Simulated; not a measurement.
# Zn3P2S8, one structure, two calculations

Cell: a Materials Project structure (computed, not necessarily an observed phase), taken as it stands.

```cif
data_Zn3P2S8
_symmetry_space_group_name_H-M 'P-4n2'
_symmetry_Int_Tables_number 118
_cell_length_a 7.9056
_cell_length_b 7.9056
_cell_length_c 9.2019
_cell_angle_alpha 90.000
_cell_angle_beta 90.000
_cell_angle_gamma 90.000
loop_
_atom_site_label
_atom_site_type_symbol
_atom_site_symmetry_multiplicity
_atom_site_Wyckoff_symbol
_atom_site_fract_x
_atom_site_fract_y
_atom_site_fract_z
Zn1 Zn 4 h 0.5000 0.0000 0.4819
Zn5 Zn 2 b 0.5000 0.5000 0.0000
P P 4 g 0.7434 0.2434 0.2500
S11 S 8 i 0.2478 0.5231 0.1384
S17 S 8 i 0.7643 0.0335 0.1254
```

One atom of each set is listed.

First run. Level of theory: DFT, PBE, plane waves and PAW, scalar-relativistic, 420 eV cutoff, Γ-centred 4×4×3 k-points, Fermi–Dirac smearing 0.02 eV.

```json
{"site": "Zn1", "V_zz (10²¹ V/m²)": "-4.58", "η": "0.19"}
{"site": "Zn5", "V_zz (10²¹ V/m²)": "1.37", "η": "0.00"}
{"site": "P", "V_zz (10²¹ V/m²)": "-2.49", "η": "0.86"}
{"site": "S11", "V_zz (10²¹ V/m²)": "16.57", "η": "0.66"}
{"site": "S17", "V_zz (10²¹ V/m²)": "18.31", "η": "0.62"}
```

Second run. The same atoms and settings, except that the functional is r2SCAN and the cutoff is 500 eV.

Q: What does the second run give?

A: 

| site | V_zz | η | change of V_zz |
| --- | --- | --- | --- |
| Zn1 | -4.70 | 0.20 | -0.12 |
| Zn5 | 1.35 | 0.00 | -0.02 |
| P | -2.58 | 0.87 | -0.09 |
| S11 | 16.82 | 0.61 | +0.25 |
| S17 | 18.48 | 0.57 | +0.17 |

The largest change of V_zz is on S11, from 16.57 to 16.82. The whole tensor moves most on S17, by 0.57 along its most changed direction. In per cent, |V_zz| changes by -1 to +3 on Zn, +4 on P, +1 to +2 on S (all sites that start above 0.5).

For the second run: With these PAW files V_zz is typically within 2 to 3 % of all-electron values, but misses above 10 % occur on Zn.

Of two timed runs behind this (inputs of 26 atoms), the shorter needed 2.3 min of wall time and the longer 4.1 min, on one thread of Arm Neoverse V2. Launch command: `dft run input.yaml --threads 1 --pin off --max-ram 2560MiB --backend cpu --events-out ev --progress --plain --runs-dir out`. The hosts were shared with other jobs. The program was a development build.
